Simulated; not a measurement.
Ga2Se3 (Cc) from a database structure at its r2SCAN geometry, run in a plane-wave code at 4 levels of theory. Calculated for a static, non-magnetic cell.

The LDA input:
```yaml
crystal:
  lattice:
    - [3.3616478739, -5.9075322547, 0.0010562289]
    - [3.3616478739, 5.9075322547, 0.0010562289]
    - [-2.140521015, 0.0, 6.3412175935]
  atoms:
    - { symbol: Ga, position: [0.7201332614, 0.2171374543, 0.4953312357] }
    - { symbol: Ga, position: [0.2171374543, 0.7201332614, 0.9953312357] }
    - { symbol: Ga, position: [0.415511177, 0.5855072569, 0.4988176758] }
    - { symbol: Ga, position: [0.5855072569, 0.415511177, 0.9988176758] }
    - { symbol: Se, position: [0.2598400192, 0.4165013296, 0.1137243316] }
    - { symbol: Se, position: [0.4165013296, 0.2598400192, 0.6137243316] }
    - { symbol: Se, position: [0.7817239341, 0.9515772209, 0.6356807555] }
    - { symbol: Se, position: [0.9515772209, 0.7817239341, 0.1356807555] }
    - { symbol: Se, position: [0.0989937397, 0.6126187869, 0.6088639914] }
    - { symbol: Se, position: [0.6126187869, 0.0989937397, 0.1088639914] }
kpoints:
  mp_grid: { grid: [4, 4, 4] }
  band_path:
    path:
      - [0.0, 0.0, 0.0]
      - [-0.5, 0.5, 0.0]
      - [-0.5, 0.5, -0.5]
      - [0.0, 0.0, -0.5]
      - [0.0, 0.5, -0.5]
      - [0.0, 0.5, 0.0]
    npoints: 1
hamiltonian:
  xc: lda
scf:
  occupations: { method: fixed }
  n_extra_bands: 6
output:
  forces: true
  stress: true
  eigenvalues: true
  write_density: true
  write_potential: true
  elf: true
  volumetric_format: npy
```

Main results, then, where recorded, the levels near the gap in eV from the Fermi energy (columns number the bands from 0), one row a point of the path (Γ, Y, M, A, L₂, V₂):
```
Crystal: 10 atoms, lattice volume = 251.888 Å³
Symmetry: 2 space group operations
Space group: Cc (ITA 9)
```
```
Basis set: ecut = 420 eV, 4941 PW (Γ)
k-points: 24 of 64 (time reversal used)
SCF converged after 7 iterations
Free energy (F): -47132.828720 eV
Fermi energy:    6.391454 eV
--- Forces (eV/Å), atoms counted from 1 ---
  atom   1  Ga      0.00242      0.02845      0.00649
  atom   2  Ga      0.00242    -0.02845      0.00649
  atom   3  Ga    -0.02338    -0.00637    -0.00444
  atom   4  Ga    -0.02338      0.00637    -0.00444
  atom   5  Se    -0.00598      0.00001    -0.00449
  atom   6  Se    -0.00598    -0.00001    -0.00449
  atom   7  Se      0.01025      0.03071      0.02729
  atom   8  Se      0.01025    -0.03071      0.02729
  atom   9  Se      0.01666    -0.00186    -0.02488
  atom  10  Se      0.01666      0.00186    -0.02488
--- Stress (GPa, compression-positive) ---
       -2.268789       0.000000       0.029095
        0.000000      -2.262079       0.000000
        0.029095       0.000000      -2.396056
  P = ⅓ Tr σ = -2.3090 GPa (-23.090 kbar)
```
```tsv
band_71	band_72	band_73	band_74	band_75	band_76
-0.512	-0.218	0.000	0.973	1.659	2.408
-1.129	-0.572	-0.143	1.575	1.883	2.250
-1.695	-0.765	-0.765	2.587	2.587	2.687
-0.944	-0.422	-0.422	2.034	2.034	2.664
-1.130	-0.722	-0.458	1.480	1.940	2.219
-1.388	-0.863	-0.184	2.317	2.506	2.635
```

With LDA the gap is 0.97 eV and direct, at Γ.

Task: In the first input these blocks are replaced (the band path and keys that only write files left aside):
```yaml
hamiltonian:
  xc: pbe
scf:
  occupations: { method: fermi_dirac, width: 0.02 }
  n_extra_bands: 12
magnetization:
  noncollinear: true
  spin_orbit: true
```
What comes out?

Result:
```
Basis set: ecut = 420 eV, 4941 PW (Γ)
k-points: 24 of 64 (time reversal used)
SCF converged after 10 iterations
Free energy (F): -47953.674815 eV
Fermi energy:    7.301977 eV
--- Forces (eV/Å), atoms counted from 1 ---
  atom   1  Ga      0.01259      0.06059    -0.01068
  atom   2  Ga      0.01259    -0.06059    -0.01068
  atom   3  Ga    -0.03305    -0.00457    -0.01709
  atom   4  Ga    -0.03305      0.00457    -0.01709
  atom   5  Se    -0.23504    -0.01981    -0.08444
  atom   6  Se    -0.23504      0.01981    -0.08444
  atom   7  Se      0.14866    -0.21523      0.22031
  atom   8  Se      0.14866      0.21523      0.22031
  atom   9  Se      0.10684      0.18695    -0.10810
  atom  10  Se      0.10684    -0.18695    -0.10810
--- Stress (GPa, compression-positive) ---
        2.412018       0.000000       0.123045
        0.000000       2.310657       0.000000
        0.123045       0.000000       2.154824
  P = ⅓ Tr σ = 2.2925 GPa (22.925 kbar)
```
The PBE+SOC gap is direct at Γ: 1.13 eV. The mean pressure at these positions is +2.29 GPa, compression counted positive.

r2SCAN. Against the first input these blocks differ (the band path and keys that only write files left aside):
```yaml
hamiltonian:
  xc: r2scan
```

```
Basis set: ecut = 500 eV, 6405 PW (Γ)
k-points: 24 of 64 (time reversal used)
SCF converged after 8 iterations
Free energy (F): -48036.869310 eV
Fermi energy:    6.400555 eV
--- Forces (eV/Å), atoms counted from 1 ---
  atom   1  Ga    -0.00078    -0.00094      0.00036
  atom   2  Ga    -0.00078      0.00094      0.00036
  atom   3  Ga    -0.00096    -0.00089      0.00012
  atom   4  Ga    -0.00096      0.00089      0.00012
  atom   5  Se      0.00040      0.00002    -0.00024
  atom   6  Se      0.00040    -0.00002    -0.00024
  atom   7  Se      0.00126    -0.00052    -0.00021
  atom   8  Se      0.00126      0.00052    -0.00021
  atom   9  Se      0.00009    -0.00020    -0.00002
  atom  10  Se      0.00009      0.00020    -0.00002
--- Stress (GPa, compression-positive) ---
       -0.003547       0.000000       0.002801
        0.000000      -0.007932       0.000000
        0.002801       0.000000      -0.002540
  P = ⅓ Tr σ = -0.0047 GPa (-0.047 kbar)
```
```tsv
band_71	band_72	band_73	band_74	band_75	band_76
-0.541	-0.229	0.000	1.623	2.210	2.911
-1.155	-0.568	-0.134	2.127	2.368	2.744
-1.729	-0.746	-0.746	3.088	3.088	3.169
-0.983	-0.421	-0.421	2.599	2.599	3.153
-1.154	-0.693	-0.446	2.012	2.416	2.716
-1.423	-0.840	-0.170	2.822	3.015	3.148
```

The r2SCAN gap is direct at Γ: 1.62 eV. The mean stress is close to zero (0.00 GPa).

PBE0. Against the first input these blocks differ (the band path and keys that only write files left aside):
```yaml
kpoints:
  mp_grid: { grid: [4, 4, 2] }
hamiltonian:
  xc: pbe0
```

```
Basis set: ecut = 420 eV, 4941 PW (Γ)
k-points: 14 of 32 (time reversal used)
Exchange kernel: α = 0.2500, full range, Wigner–Seitz truncation, v(0) = 13336.3135 eV·Å³, q-mesh 4×4×2
hybrid outer 1: dexx = +7.760e-2 eV, tail = 4.86e-4 eV
hybrid outer 2: dexx = +1.335e-5 eV, tail = 3.67e-7 eV, Δε = 2.88e-3 eV, ΔF = 4.02e-3 eV/Å
hybrid outer 3: dexx = +6.420e-9 eV, tail = 5.94e-9 eV, Δε = 9.17e-5 eV, ΔF = 3.00e-4 eV/Å
hybrid SCF converged: 3 outer / 15 inner (+3 warm-up)
Free energy (F): -47963.489100 eV
Fermi energy:    5.749425 eV
--- Forces (eV/Å), atoms counted from 1 ---
  atom   1  Ga      0.00301      0.00227    -0.01430
  atom   2  Ga      0.00301    -0.00227    -0.01430
  atom   3  Ga    -0.00301    -0.00086    -0.01419
  atom   4  Ga    -0.00301      0.00086    -0.01419
  atom   5  Se      0.01081    -0.01403      0.00934
  atom   6  Se      0.01081      0.01403      0.00934
  atom   7  Se    -0.00041      0.01668      0.00301
  atom   8  Se    -0.00041    -0.01668      0.00301
  atom   9  Se    -0.01039    -0.00868      0.01614
  atom  10  Se    -0.01039      0.00868      0.01614
--- Stress (GPa, compression-positive) ---
        0.148533       0.000000      -0.005786
        0.000000       0.181419       0.000000
       -0.005786       0.000000       0.075009
  P = ⅓ Tr σ = 0.1350 GPa (1.350 kbar)
```
```tsv
band_71	band_72	band_73	band_74	band_75	band_76
-0.489	-0.206	0.000	2.766	3.438	4.156
-1.148	-0.593	-0.153	3.358	3.596	3.933
-1.797	-0.826	-0.826	4.389	4.389	4.475
-0.977	-0.446	-0.446	3.856	3.856	4.426
-1.167	-0.762	-0.497	3.220	3.678	3.859
-1.438	-0.903	-0.204	4.112	4.313	4.432
```

The PBE0 gap is direct at Γ: 2.77 eV. The mean stress, +0.1 GPa, is small, and the program warns that its thresholds are loose for a hybrid's stress.

The hybrids run on coarser meshes, which limits their stresses and small splittings of levels.

Totals of different functionals, or with and without spin-orbit coupling, can't be compared.

Only the levels marked +SOC include spin-orbit coupling.

The meshes of the hybrids are coarse, so their gaps aren't converged to the digits shown.

Cost: 7 timed runs behind this (inputs of 10 atoms) took 27 s to 3.4 min of wall time each (median 52 s), on 2 threads of AMD EPYC 7R13 (Zen 3), plus one NVIDIA H100 GPU for 2 of the runs. For example: LDA single point, 29 s on 2 threads; PBE band structure, 50 s on 2 threads; r2SCAN single point, 52 s on 2 threads; PBE relaxation, 1.9 min on 2 threads; PBE0 single point, 2.9 min on one NVIDIA H100 GPU, with 2 threads; r2SCAN relaxation, 3.4 min on 2 threads. Launch command of the longest: `dft run input.yaml --threads 2 --pin off --max-ram 29491MiB --backend cpu --events-out ev --progress --plain --runs-dir out`. Each time covers all that its run computed. The hosts were shared with other jobs. The program was a development build.
